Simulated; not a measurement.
# CuPd under changes of volume

One of the cells (13.408 Å³/atom); the others are scaled copies at fixed shape and fractional positions:

```
Pd Cu
1.0
     1.35458    0.78207    4.21895
    -1.35458    0.78207    4.21895
     0.00000   -1.56413    4.21895
Pd Cu
1 1
Direct
  0.50000 0.50000 0.50000
  0.00000 0.00000 0.00000
```

The cell comes from a database or a generator and needn't be the stable form of this composition.

* Program: an electronic-structure code
* Functional: LDA
* Potentials or basis: built-in PAW
* Cutoff: 420 eV (not typed: the program's choice for these potentials)
* k mesh: 11 × 11 × 11
* Occupations: fermi-dirac, width 0.05 eV
* Spin: no spin polarisation

```csv
volume (Å³/atom),energy over the lowest point (meV/atom),pressure (GPa)
12.604,0.00,1.5
12.872,1.19,-2.8
13.140,9.12,-6.5
13.408,22.96,-9.8
13.676,41.96,-12.7
13.945,?,?
14.213,92.94,-17.4
```

**Question.** What does the run at 13.945 Å³/atom give?

**Answer.** Energy over the lowest point 65.49 meV/atom; pressure -15.2 GPa.

Worked out: A Birch-Murnaghan fit of order 3 (a polynomial in V^(-2/3)) to the other rows has its minimum at 12.69 Å³/atom with B0 = V·E''(V) = 209 GPa and B' = 5.4 at fixed shape and positions, which overstates the stiffness. It gives 65.53 meV/atom at 13.945 Å³/atom, against the run's 65.49, and -dE/dV = -15.3 GPa, against -15.2.

Energies are extrapolated to zero smearing.

Caveats: the PAW data sets come from PBE, with cores solved anew for the run's functional, which leaves a small shift of forces and pressure.

Cost: 7 timed runs behind this (LDA single point; inputs of 2 atoms) took 5.3 to 7.8 s of wall time each (median 5.7 s), on one thread of Intel Xeon at 2.3 GHz. Launch command: `dft run input.yaml --threads 1 --pin off --max-ram 3584MiB --backend cpu --events-out ev --progress --plain --runs-dir out`. The hosts were shared, and the program was a development build.
